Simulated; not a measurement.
Level of theory: DFT PBE, scalar-relativistic, plane waves, PAW. Settings: cutoff 420 eV, Γ-centred meshes spaced at most about 0.3 Å⁻¹, and about 0.25 Å⁻¹ or finer for metals (2π included), Gaussian smearing. Spin is collinear.

These are static total energies at zero pressure.

Two forms of EuAgP were relaxed alike.

A. (parallel moments up to 6.6 μB)

```cif
data_structure
_symmetry_space_group_name_H-M 'P4/mmm'
_symmetry_Int_Tables_number 123
_cell_length_a 4.1290
_cell_length_b 4.1290
_cell_length_c 4.8204
_cell_angle_alpha 90.000
_cell_angle_beta 90.000
_cell_angle_gamma 90.000
_cell_volume 82.18
loop_
_atom_site_label
_atom_site_type_symbol
_atom_site_symmetry_multiplicity
_atom_site_Wyckoff_symbol
_atom_site_fract_x
_atom_site_fract_y
_atom_site_fract_z
_atom_site_occupancy
Eu1 Eu 1 a 0.00000 0.00000 0.00000 1
Ag1 Ag 1 d 0.50000 0.50000 0.50000 1
P1 P 1 c 0.50000 0.50000 0.00000 1
```

B. (parallel moments up to 6.8 μB)

```cif
data_structure
_symmetry_space_group_name_H-M 'P6_3/mmc'
_symmetry_Int_Tables_number 194
_cell_length_a 4.3830
_cell_length_b 4.3830
_cell_length_c 8.0331
_cell_angle_alpha 90.000
_cell_angle_beta 90.000
_cell_angle_gamma 120.000
_cell_volume 133.65
loop_
_atom_site_label
_atom_site_type_symbol
_atom_site_symmetry_multiplicity
_atom_site_Wyckoff_symbol
_atom_site_fract_x
_atom_site_fract_y
_atom_site_fract_z
_atom_site_occupancy
Eu1 Eu 2 a 0.00000 0.00000 0.00000 1
Ag1 Ag 2 d 0.66667 0.33333 0.25000 1
P1 P 2 c 0.66667 0.33333 0.75000 1
```

Question: Which is lower in energy, and by how much?

Answer: B is lower, by 183 meV/atom. A has space group P4/mmm (No. 123), 27.4 Å³/atom and no gap on its mesh; B has space group P6_3/mmc (No. 194), 22.3 Å³/atom and no gap. Counting P atoms around Ag and Eu (those within 1.25 times the shortest such distance or 1.15 times the sum of covalent radii), A has Eu 4, Ag 2 and B has Eu 6, Ag 3. The denser one is the lower, and pressure would at first widen the difference. In A, Eu is surrounded by 4 P at 2.92 Å, 8 Ag at 3.79 Å and 4 Eu at 4.13 Å; around Ag lie 2 P at 2.41 Å; around P lie 2 Ag at 2.41 Å and 4 Eu at 2.92 Å. In B, Eu is surrounded by 6 Ag at 3.23 Å, 6 P at 3.23 Å and 2 Eu at 4.02 Å; Ag is surrounded by 3 P at 2.53 Å and 6 Eu at 3.23 Å; P has 3 Ag at 2.53 Å and 6 Eu at 3.23 Å. Origin: A, invented; B, reached from a Materials Project cell.

The 4f shell of Eu is treated without a Hubbard U, which places its levels poorly. Another magnetic order may lie lower. Cells relaxed within their symmetry can be saddle points.
